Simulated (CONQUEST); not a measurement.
The system is Li2S.

```
S Li
1.0
     4.02273    0.00000    0.00000
     0.00000    4.02273    0.00000
     0.00000    0.00000    5.68900
S Li
2 4
Cartesian
  0.0000 0.0000 0.0000
  2.0114 2.0114 2.8445
  0.0000 2.0114 1.4223
  2.0114 0.0000 4.2668
  0.0000 2.0114 4.2668
  2.0114 0.0000 1.4223
```

```yaml
Program: CONQUEST 1.3
Task: single point
Functional: PBEsol
Potentials_or_basis: PseudoDojo NC PBEsol, DZP, grid cutoff 120 Ha
k_mesh: 7 × 7 × 5
Occupations: fermi-dirac, width 0.05 eV
Spin: no spin polarisation
```

On this cell: pressure 0.6 GPa; largest force zero by symmetry; band gap on the k mesh 3.26 eV.

The same run follows on a disturbed copy (atoms moved at random, drawn with an rms of 0.05 Å):

```
CELL_PARAMETERS angstrom
4.02273 0.00000 0.00000
0.00000 4.02273 0.00000
0.00000 0.00000 5.68900
ATOMIC_POSITIONS crystal
S 0.01386 0.00216 0.99814
S 0.51386 0.50216 0.49814
Li 0.49226 0.99434 0.74301
Li 0.99226 0.49434 0.24301
Li 0.49816 0.99511 0.25337
Li 0.99816 0.49511 0.75337
```

**Question.** What changes?

**Answer.** The energy moves by +5.7 meV/atom; pressure 0.7 GPa; largest force 0.324 eV/Å; band gap on the k mesh 3.20 eV.

Forces on the atoms (eV/Å):
```
S   -0.292 -0.140  0.014
S   -0.292 -0.140  0.014
Li   0.192  0.076  0.097
Li   0.192  0.076  0.097
Li   0.099  0.064 -0.111
Li   0.099  0.064 -0.111
```

Caveats: the box holds several primitive cells, so bands are folded and the points are those of the box's own zone; an odd mesh through Γ misses points on the zone boundary, where band edges often lie; the basis of atomic orbitals isn't converged, which shifts pressures, moduli and gaps; the run breaks the cell's symmetry a little (some runs).

Cost: of two timed runs behind this (PBEsol single point), the shorter took 50 s of wall time and the longer 51 s, on one thread of Intel Xeon 6975P-C (Granite Rapids). Launch command: `OMP_NUM_THREADS=1 Conquest`. The hosts were shared, so the times are rough.
